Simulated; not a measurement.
AgCl: input, output and frames of a trajectory

Computed with DFT PBE+D3(BJ), scalar-relativistic, plane waves, PAW. Cutoff 420 eV, shifted (0.5, 0.5, 0.5 steps) 2×2×2 k-points, Fermi–Dirac smearing of 0.1 eV. The mesh is coarse. No spin polarisation.

16 atoms, starting at 1.04 times the perfect crystal's volume (space group Pm-3m, the cell as given, not relaxed at this level); Langevin thermostat at 1200 K (friction 0.05 fs⁻¹), fixed cell; 38 steps of 6 fs. The run is short and not equilibrated. The time step is on the long side.

The calculation hadn't finished when its time ran out.

Command:
```bash
dft run input.yaml --threads 4 --pin off --max-ram 5120MiB --backend cpu --events-out ev --progress --plain --runs-dir out
```

Input:
```yaml
crystal:
  lattice:
    - [6.9583240748, 0.0, 0.0]
    - [0.0, -6.9583240748, 0.0]
    - [0.0, 0.0, -6.9583240748]
  atoms:
    - { symbol: Ag, position: [0.0, 0.5, 0.5] }
    - { symbol: Ag, position: [0.0, 0.5, 0.0] }
    - { symbol: Ag, position: [0.0, 0.0, 0.5] }
    - { symbol: Ag, position: [0.0, 0.0, 0.0] }
    - { symbol: Ag, position: [0.5, 0.5, 0.5] }
    - { symbol: Ag, position: [0.5, 0.5, 0.0] }
    - { symbol: Ag, position: [0.5, 0.0, 0.5] }
    - { symbol: Ag, position: [0.5, 0.0, 0.0] }
    - { symbol: Cl, position: [0.25, 0.25, 0.25] }
    - { symbol: Cl, position: [0.25, 0.25, 0.75] }
    - { symbol: Cl, position: [0.25, 0.75, 0.25] }
    - { symbol: Cl, position: [0.25, 0.75, 0.75] }
    - { symbol: Cl, position: [0.75, 0.25, 0.25] }
    - { symbol: Cl, position: [0.75, 0.25, 0.75] }
    - { symbol: Cl, position: [0.75, 0.75, 0.25] }
    - { symbol: Cl, position: [0.75, 0.75, 0.75] }
basis:
  ecutwfc: 420
kpoints:
  mp_grid: { grid: [2, 2, 2], shift: [0.5, 0.5, 0.5] }
hamiltonian:
  xc: pbe
  dispersion: d3bj
scf:
  occupations: { method: fermi_dirac, width: 0.1034 }
  lower_state_search: "off"
  convergence: { dr2_threshold: 1.0e-07 }
output:
  forces: true
  stress: true
md:
  timestep: 6.0
  n_steps: 38
  ensemble: nvt_langevin
  temperature: 1200.0
  initial_velocities: maxwell_boltzmann
  seed: 87991
  friction: 0.05
```

Output (its end):
```
...
Step cancelled. What follows is not a result of the run: it is the report of the last solve that finished, which converged after 7 SCF iterations.
Free energy (F): -69369.903785 eV
Harris-Foulkes:  -69369.903785 eV  (|F-HF|=1.51e-9)
Internal energy: -69369.903691 eV  (E = F + TS)
E sigma→0 (E₀):  -69369.903738 eV
Entropy (-TS):   -0.000094 eV (-0.006 meV/atom)
Fermi energy:    9.146141 eV
--- Per-component energies (eV) ---
  E_band       = -2864.525442
  E_kinetic    = 5514.495724
  E_local      = -25938.990387  (includes V_loc(G=0)·N_el)
  E_nonlocal   = 898.923731
  E_hartree    = 11400.670150
  E_xc         = -2321.471784
  E_vxc        = -2835.542149  (∫ρ·V_xc dr)
  E_paw        = -36515.234969  (= ΣΔE_a)
  E_vpaw       = -3304.758552  (= ΣTr[D̂ρ^β])
  E_aug_tail   = 0.003257  (compensation charges beyond the density's cutoff)
  E_ewald      = -22402.945454
  E_disp       = -5.353959  (pairwise vdW)
  E_smearing   = -0.000094  (= −TS)
  E_closure    = -0.000000  (closes the sum)
  Σ components = -69369.903785   (vs F -69369.903785, Δ=0.00e0)
--- Forces (eV/Å), atoms counted from 1 ---
  atom   1  Ag     0.01050081     0.06257667     0.03851789
  atom   2  Ag     0.08762753    -0.34604797    -0.01228418
  atom   3  Ag     0.68377859     0.20425789    -0.43301777
  atom   4  Ag     0.98364032     0.96342819    -0.30310469
  atom   5  Ag     0.03413373     0.35837491    -0.06978643
  atom   6  Ag    -0.20215442     0.22795643     0.50850400
  atom   7  Ag    -0.49191424    -0.06372140    -0.43087630
  atom   8  Ag    -0.77184761     0.29237150     0.30169371
  atom   9  Cl     0.07633293    -0.00718094    -0.49108875
  atom  10  Cl     0.82465921     0.68360388     0.59589784
  atom  11  Cl    -0.34056394    -0.52069366     0.06817328
  atom  12  Cl     0.13758809    -0.82388832    -0.00274995
  atom  13  Cl    -0.34373207    -0.53306856    -0.86926883
  atom  14  Cl    -0.88685677    -1.08864329     0.96050145
  atom  15  Cl     0.45575589     0.11324405     0.56192963
  atom  16  Cl    -0.25695299     0.47743651    -0.42300926
  max |Σ_I F_I| component: 3.17e-5 eV/Å
--- Stress (GPa, compression-positive) ---
       -0.241770       0.247350      -0.322559
        0.247350      -0.060941       0.285271
       -0.322560       0.285271       1.046644
  P = ⅓ Tr σ = 0.2480 GPa (2.480 kbar)
End of that report.
Error: SIGTERM received: cancelled by the caller after 3 completed SCF iterations
```

Frames along the run (Å, eV/Å; dE is the potential energy from the first frame):

```xyz
16
Lattice="6.958 0.000 0.000 0.000 -6.958 0.000 0.000 0.000 -6.958" Properties=species:S:1:pos:R:3:forces:R:3 pbc="T T T" time_fs=0.00 dE_eV=0.0000 T_K=1125
Ag    0.000   -3.479   -3.479    0.000    0.000    0.000
Ag    0.000   -3.479    0.000    0.000    0.000    0.000
Ag    0.000    0.000   -3.479    0.000    0.000    0.000
Ag    0.000    0.000    0.000    0.000    0.000    0.000
Ag    3.479   -3.479   -3.479    0.000    0.000    0.000
Ag    3.479   -3.479    0.000    0.000    0.000    0.000
Ag    3.479    0.000   -3.479    0.000    0.000    0.000
Ag    3.479    0.000    0.000    0.000    0.000    0.000
Cl    1.740   -1.740   -1.740    0.000    0.000    0.000
Cl    1.740   -1.740   -5.219    0.000    0.000    0.000
Cl    1.740   -5.219   -1.740    0.000    0.000    0.000
Cl    1.740   -5.219   -5.219    0.000    0.000    0.000
Cl    5.219   -1.740   -1.740    0.000    0.000    0.000
Cl    5.219   -1.740   -5.219    0.000    0.000    0.000
Cl    5.219   -5.219   -1.740    0.000    0.000    0.000
Cl    5.219   -5.219   -5.219    0.000    0.000    0.000
16
Lattice="6.958 0.000 0.000 0.000 -6.958 0.000 0.000 0.000 -6.958" Properties=species:S:1:pos:R:3:forces:R:3 pbc="T T T" time_fs=18.00 dE_eV=0.1751 T_K=1338
Ag   -0.059   -3.478   -3.494    0.048    0.036   -0.006
Ag   -0.021   -3.511    0.028    0.013   -0.022   -0.029
Ag    0.091   -0.014   -3.474   -0.041   -0.054   -0.011
Ag   -0.026    0.036    0.023   -0.028    0.039   -0.023
Ag    3.481   -3.505   -3.455   -0.045    0.029    0.033
Ag    3.453   -3.511    0.064   -0.008   -0.017    0.020
Ag    3.524    0.021   -3.459    0.033   -0.032    0.000
Ag    3.443   -0.078   -0.041    0.022   -0.005    0.010
Cl    1.734   -1.603   -1.727    0.215   -0.495   -0.165
Cl    1.718   -1.692   -5.314    0.392   -0.080    0.149
Cl    1.690   -5.331   -1.792    0.201    0.473    0.400
Cl    1.738   -5.184   -5.111    0.236    0.172   -0.245
Cl    5.293   -1.767   -1.844   -0.216    0.146   -0.058
Cl    5.367   -1.725   -5.318   -0.335   -0.098   -0.098
Cl    5.276   -5.142   -1.854   -0.267   -0.100    0.373
Cl    5.296   -5.261   -5.169   -0.221    0.009   -0.350
16
Lattice="6.958 0.000 0.000 0.000 -6.958 0.000 0.000 0.000 -6.958" Properties=species:S:1:pos:R:3:forces:R:3 pbc="T T T" time_fs=30.00 dE_eV=0.4701 T_K=1351
Ag   -0.102   -3.505   -3.445    0.266    0.126   -0.207
Ag   -0.053   -3.543    0.065    0.038   -0.025    0.024
Ag    0.082   -0.051   -3.463   -0.012   -0.121    0.035
Ag   -0.042    0.027    0.038    0.003    0.088   -0.103
Ag    3.483   -3.473   -3.482   -0.126    0.029    0.009
Ag    3.450   -3.562    0.107   -0.044   -0.040    0.036
Ag    3.575    0.027   -3.440   -0.002   -0.025    0.048
Ag    3.475   -0.138   -0.046    0.047    0.015    0.022
Cl    1.853   -1.570   -1.738    0.207   -0.517   -0.381
Cl    1.682   -1.649   -5.403    0.364   -0.379    0.234
Cl    1.563   -5.333   -1.804    0.369    0.488    0.578
Cl    1.779   -5.261   -5.057    0.344    0.441   -0.348
Cl    5.317   -1.844   -1.879   -0.048    0.688    0.041
Cl    5.368   -1.678   -5.323   -0.437   -0.413   -0.169
Cl    5.314   -4.990   -1.893   -0.750   -0.582    0.749
Cl    5.327   -5.368   -5.089   -0.219    0.227   -0.568
16
Lattice="6.958 0.000 0.000 0.000 -6.958 0.000 0.000 0.000 -6.958" Properties=species:S:1:pos:R:3:forces:R:3 pbc="T T T" time_fs=48.00 dE_eV=1.0187 T_K=1127
Ag   -0.122   -3.532   -3.323    0.774    0.164   -0.610
Ag   -0.085   -3.526    0.128    0.089   -0.042    0.106
Ag    0.046   -0.132   -3.444    0.044   -0.152    0.060
Ag   -0.015   -0.009    0.026    0.026    0.139   -0.080
Ag    3.489   -3.438   -3.484   -0.346    0.015   -0.186
Ag    3.440   -3.594    0.115   -0.094   -0.059    0.090
Ag    3.700    0.024   -3.407   -0.145   -0.047    0.121
Ag    3.553   -0.150   -0.092    0.059    0.062    0.086
Cl    1.955   -1.581   -1.689    0.074   -0.408   -0.406
Cl    1.657   -1.630   -5.415    0.186   -0.822    0.296
Cl    1.482   -5.323   -1.920    0.228    0.383    0.875
Cl    1.779   -5.443   -5.013    0.371    0.757   -0.728
Cl    5.292   -1.913   -2.015    0.154    1.610    0.303
Cl    5.290   -1.702   -5.342   -0.345   -0.564   -0.533
Cl    5.227   -4.822   -1.893   -1.016   -1.405    1.422
Cl    5.302   -5.459   -4.973   -0.058    0.370   -0.816
16
Lattice="6.958 0.000 0.000 0.000 -6.958 0.000 0.000 0.000 -6.958" Properties=species:S:1:pos:R:3:forces:R:3 pbc="T T T" time_fs=60.00 dE_eV=0.9627 T_K=1109
Ag   -0.098   -3.561   -3.253    0.664    0.086   -0.553
Ag   -0.066   -3.550    0.162    0.150   -0.050    0.171
Ag    0.058   -0.157   -3.442    0.023   -0.152    0.004
Ag    0.009   -0.053    0.023    0.039    0.128   -0.032
Ag    3.458   -3.425   -3.456   -0.386    0.001   -0.258
Ag    3.516   -3.610    0.103   -0.143   -0.041    0.182
Ag    3.755    0.011   -3.434   -0.178   -0.035    0.083
Ag    3.594   -0.129   -0.150    0.114    0.133    0.151
Cl    2.006   -1.542   -1.671   -0.050   -0.407   -0.477
Cl    1.698   -1.632   -5.434    0.046   -0.822    0.374
Cl    1.497   -5.307   -2.022    0.058    0.399    1.066
Cl    1.753   -5.439   -5.017    0.322    0.721   -1.021
Cl    5.292   -1.905   -2.071    0.339    1.711    0.164
Cl    5.248   -1.732   -5.391   -0.183   -0.473   -0.548
Cl    5.142   -4.762   -1.781   -0.788   -1.536    1.198
Cl    5.282   -5.451   -4.993   -0.026    0.337   -0.504
16
Lattice="6.958 0.000 0.000 0.000 -6.958 0.000 0.000 0.000 -6.958" Properties=species:S:1:pos:R:3:forces:R:3 pbc="T T T" time_fs=78.00 dE_eV=0.6402 T_K=895
Ag   -0.106   -3.537   -3.172    0.601   -0.154   -0.373
Ag    0.009   -3.534    0.229    0.198   -0.026    0.196
Ag    0.085   -0.187   -3.491    0.051   -0.039   -0.107
Ag    0.055   -0.059   -0.027    0.023    0.063    0.056
Ag    3.421   -3.472   -3.392   -0.346    0.021   -0.240
Ag    3.602   -3.740    0.111   -0.368    0.109    0.471
Ag    3.780   -0.009   -3.441   -0.124    0.119   -0.155
Ag    3.587   -0.091   -0.173    0.158    0.123    0.257
Cl    2.010   -1.457   -1.689   -0.046   -0.747   -0.330
Cl    1.738   -1.603   -5.376   -0.073   -0.717    0.244
Cl    1.560   -5.347   -2.011   -0.249    0.726    0.863
Cl    1.743   -5.384   -5.034    0.437    0.698   -0.937
Cl    5.332   -1.797   -2.131    0.252    1.118    0.272
Cl    5.208   -1.772   -5.419   -0.107   -0.111   -0.619
Cl    5.071   -4.772   -1.662   -0.249   -1.149    0.471
Cl    5.355   -5.316   -5.067   -0.159   -0.035   -0.070
16
Lattice="6.958 0.000 0.000 0.000 -6.958 0.000 0.000 0.000 -6.958" Properties=species:S:1:pos:R:3:forces:R:3 pbc="T T T" time_fs=96.00 dE_eV=0.6737 T_K=1253
Ag   -0.082   -3.528   -3.187    0.470   -0.068   -0.209
Ag    0.036   -3.463    0.260    0.280    0.044    0.095
Ag    0.062   -0.253   -3.516    0.186    0.126   -0.188
Ag    0.060   -0.037    0.009    0.077    0.027    0.039
Ag    3.459   -3.523   -3.367   -0.318    0.007   -0.116
Ag    3.629   -3.842    0.157   -0.423    0.092    0.408
Ag    3.833   -0.041   -3.543   -0.269    0.189   -0.171
Ag    3.610   -0.059   -0.205   -0.065   -0.046    0.067
Cl    1.865   -1.516   -1.740    0.242   -0.815    0.087
Cl    1.821   -1.529   -5.271   -0.161   -1.041   -0.112
Cl    1.564   -5.394   -1.936   -0.043    0.774    0.834
Cl    1.761   -5.472   -4.981    0.653    1.004   -0.806
Cl    5.348   -1.659   -2.124   -0.108    0.493    0.541
Cl    5.173   -1.826   -5.370    0.029    0.152   -0.750
Cl    5.165   -4.817   -1.595   -0.293   -0.666    0.267
Cl    5.464   -5.164   -5.040   -0.258   -0.276    0.015
16
Lattice="6.958 0.000 0.000 0.000 -6.958 0.000 0.000 0.000 -6.958" Properties=species:S:1:pos:R:3:forces:R:3 pbc="T T T" time_fs=108.00 dE_eV=0.6788 T_K=1115
Ag   -0.046   -3.478   -3.193    0.369   -0.068   -0.087
Ag    0.009   -3.393    0.296    0.363    0.066   -0.033
Ag    0.057   -0.240   -3.485    0.305    0.346   -0.407
Ag    0.062   -0.038    0.061    0.122    0.026    0.036
Ag    3.489   -3.566   -3.370   -0.282   -0.020   -0.061
Ag    3.645   -3.839    0.162   -0.420    0.051    0.328
Ag    3.850   -0.044   -3.602   -0.316    0.219   -0.143
Ag    3.623   -0.069   -0.213   -0.153   -0.059    0.003
Cl    1.743   -1.531   -1.764    0.486   -0.966    0.462
Cl    1.874   -1.527   -5.145   -0.163   -1.113   -0.330
Cl    1.549   -5.416   -1.874    0.100    0.807    0.810
Cl    1.833   -5.482   -4.946    0.710    1.005   -0.708
Cl    5.379   -1.526   -2.091   -0.573    0.048    0.571
Cl    5.188   -1.773   -5.394    0.052    0.226   -0.661
Cl    5.218   -4.853   -1.557   -0.388   -0.275    0.074
Cl    5.538   -5.077   -5.055   -0.211   -0.295    0.148
16
Lattice="6.958 0.000 0.000 0.000 -6.958 0.000 0.000 0.000 -6.958" Properties=species:S:1:pos:R:3:forces:R:3 pbc="T T T" time_fs=126.00 dE_eV=0.5190 T_K=1420
Ag    0.041   -3.417   -3.195    0.304   -0.037   -0.080
Ag   -0.057   -3.322    0.338    0.484   -0.084   -0.134
Ag    0.062   -0.171   -3.429    0.294    0.444   -0.657
Ag    0.049    0.004    0.097    0.125    0.092    0.145
Ag    3.494   -3.645   -3.370   -0.248   -0.057   -0.068
Ag    3.630   -3.756    0.146   -0.334   -0.042    0.233
Ag    3.853   -0.080   -3.602   -0.271    0.112   -0.106
Ag    3.649   -0.094   -0.224   -0.252    0.021   -0.036
Cl    1.590   -1.527   -1.731    0.928   -1.245    0.478
Cl    1.868   -1.619   -5.085   -0.067   -0.719   -0.210
Cl    1.503   -5.453   -1.692    0.365    0.880    0.518
Cl    1.881   -5.403   -4.955    0.724    0.600   -0.268
Cl    5.441   -1.371   -1.914   -1.106   -0.018    0.068
Cl    5.205   -1.720   -5.489   -0.137    0.157   -0.025
Cl    5.263   -4.763   -1.596   -0.600    0.034    0.029
Cl    5.573   -5.140   -5.057   -0.210   -0.136    0.113
16
Lattice="6.958 0.000 0.000 0.000 -6.958 0.000 0.000 0.000 -6.958" Properties=species:S:1:pos:R:3:forces:R:3 pbc="T T T" time_fs=144.00 dE_eV=0.5560 T_K=1522
Ag    0.108   -3.393   -3.235    0.260   -0.030   -0.061
Ag   -0.160   -3.349    0.336    0.450   -0.246   -0.113
Ag    0.104   -0.096   -3.353    0.273    0.412   -0.836
Ag    0.072    0.043    0.113    0.080    0.105    0.349
Ag    3.452   -3.627   -3.330   -0.246   -0.031   -0.051
Ag    3.568   -3.643    0.162   -0.271   -0.083    0.153
Ag    3.830   -0.110   -3.616   -0.302    0.065   -0.134
Ag    3.685   -0.126   -0.158   -0.494    0.223   -0.091
Cl    1.533   -1.589   -1.719    0.929   -1.850    0.381
Cl    1.873   -1.767   -5.050    0.111   -0.138   -0.160
Cl    1.551   -5.644   -1.577    0.595    1.319    0.366
Cl    1.810   -5.217   -4.982    0.699    0.149   -0.081
Cl    5.423   -1.205   -1.839   -1.121   -0.149   -0.311
Cl    5.254   -1.603   -5.597   -0.115   -0.177    0.449
Cl    5.270   -4.635   -1.632   -0.501    0.247    0.218
Cl    5.544   -5.261   -4.940   -0.348    0.185   -0.077
16
Lattice="6.958 0.000 0.000 0.000 -6.958 0.000 0.000 0.000 -6.958" Properties=species:S:1:pos:R:3:forces:R:3 pbc="T T T" time_fs=156.00 dE_eV=0.4228 T_K=1190
Ag    0.142   -3.412   -3.260    0.216   -0.006   -0.024
Ag   -0.223   -3.389    0.328    0.413   -0.255   -0.087
Ag    0.120   -0.087   -3.327    0.339    0.293   -0.618
Ag    0.088    0.104    0.104    0.041    0.021    0.358
Ag    3.410   -3.651   -3.298   -0.368    0.059   -0.144
Ag    3.542   -3.604    0.132   -0.335   -0.041    0.179
Ag    3.841   -0.148   -3.607   -0.385    0.071   -0.220
Ag    3.724   -0.136   -0.081   -0.817    0.473   -0.176
Cl    1.612   -1.673   -1.749    0.573   -1.471    0.294
Cl    1.827   -1.819   -5.066    0.182    0.118   -0.236
Cl    1.613   -5.654   -1.498    0.498    1.016    0.249
Cl    1.758   -5.141   -4.965    0.741   -0.074    0.004
Cl    5.375   -1.156   -1.816   -0.577   -0.156   -0.542
Cl    5.270   -1.538   -5.657    0.069   -0.405    0.766
Cl    5.193   -4.565   -1.684   -0.162    0.140    0.394
Cl    5.538   -5.264   -4.882   -0.429    0.216   -0.196
16
Lattice="6.958 0.000 0.000 0.000 -6.958 0.000 0.000 0.000 -6.958" Properties=species:S:1:pos:R:3:forces:R:3 pbc="T T T" time_fs=174.00 dE_eV=0.2449 T_K=1108
Ag    0.162   -3.477   -3.207    0.215    0.079   -0.036
Ag   -0.272   -3.431    0.354    0.364   -0.488   -0.158
Ag    0.164   -0.074   -3.307    0.402    0.155   -0.321
Ag    0.042    0.114    0.060    0.309    0.254    0.118
Ag    3.316   -3.691   -3.257   -0.244    0.201   -0.077
Ag    3.527   -3.574    0.098   -0.309    0.017    0.151
Ag    3.840   -0.192   -3.624   -0.438    0.003   -0.277
Ag    3.779   -0.148   -0.077   -0.767    0.348    0.096
Cl    1.697   -1.752   -1.682    0.297   -0.721    0.146
Cl    1.838   -1.838   -5.064    0.524    0.424   -0.136
Cl    1.647   -5.505   -1.368    0.215    0.310    0.293
Cl    1.801   -5.047   -4.867    0.339   -0.444   -0.076
Cl    5.339   -1.167   -1.795   -0.238   -0.130   -0.725
Cl    5.502   -1.493   -5.608   -0.381   -0.387    0.728
Cl    5.171   -4.544   -1.757   -0.049    0.099    0.693
Cl    5.477   -5.314   -4.824   -0.239    0.283   -0.420
16
Lattice="6.958 0.000 0.000 0.000 -6.958 0.000 0.000 0.000 -6.958" Properties=species:S:1:pos:R:3:forces:R:3 pbc="T T T" time_fs=186.00 dE_eV=0.3352 T_K=1055
Ag    0.154   -3.526   -3.162    0.267    0.107   -0.093
Ag   -0.246   -3.471    0.387    0.302   -0.579   -0.133
Ag    0.164   -0.076   -3.293    0.549    0.217   -0.403
Ag    0.037    0.099   -0.012    0.562    0.557   -0.012
Ag    3.227   -3.645   -3.234   -0.064    0.247    0.022
Ag    3.511   -3.591    0.074   -0.290    0.064    0.209
Ag    3.840   -0.194   -3.626   -0.495   -0.044   -0.341
Ag    3.804   -0.178   -0.089   -0.775    0.288    0.236
Cl    1.704   -1.753   -1.600    0.314   -0.518   -0.033
Cl    1.867   -1.841   -5.072    0.780    0.505    0.069
Cl    1.665   -5.411   -1.266    0.142    0.147    0.160
Cl    1.812   -5.021   -4.845    0.104   -0.599    0.011
Cl    5.362   -1.130   -1.813   -0.388   -0.273   -0.762
Cl    5.666   -1.447   -5.635   -0.707   -0.583    0.852
Cl    5.157   -4.494   -1.766   -0.113    0.074    0.673
Cl    5.428   -5.341   -4.797   -0.188    0.391   -0.453
16
Lattice="6.958 0.000 0.000 0.000 -6.958 0.000 0.000 0.000 -6.958" Properties=species:S:1:pos:R:3:forces:R:3 pbc="T T T" time_fs=204.00 dE_eV=0.5184 T_K=1161
Ag    0.209   -3.516   -3.122    0.011    0.063    0.039
Ag   -0.176   -3.541    0.444    0.088   -0.346   -0.012
Ag    0.205   -0.073   -3.318    0.684    0.204   -0.433
Ag    0.039    0.115   -0.079    0.984    0.963   -0.303
Ag    3.183   -3.654   -3.257    0.034    0.358   -0.070
Ag    3.465   -3.612    0.036   -0.202    0.228    0.509
Ag    3.807   -0.258   -3.667   -0.492   -0.064   -0.431
Ag    3.825   -0.118   -0.174   -0.772    0.292    0.302
Cl    1.788   -1.870   -1.439    0.076   -0.007   -0.491
Cl    1.899   -1.848   -5.178    0.825    0.684    0.596
Cl    1.702   -5.281   -1.242   -0.341   -0.521    0.068
Cl    1.806   -4.979   -4.869    0.138   -0.824   -0.003
Cl    5.406   -1.061   -1.871   -0.344   -0.533   -0.869
Cl    5.723   -1.363   -5.715   -0.887   -1.089    0.961
Cl    5.018   -4.480   -1.738    0.456    0.113    0.562
Cl    5.500   -5.337   -4.702   -0.257    0.477   -0.423
```

Run times: of two timed runs behind this (inputs of 16 atoms; 1 unconverged or failed), the shorter lasted 5.9 s of wall time and the longer 4.9 min, on 4 threads (processor not recorded). The program was a development build.
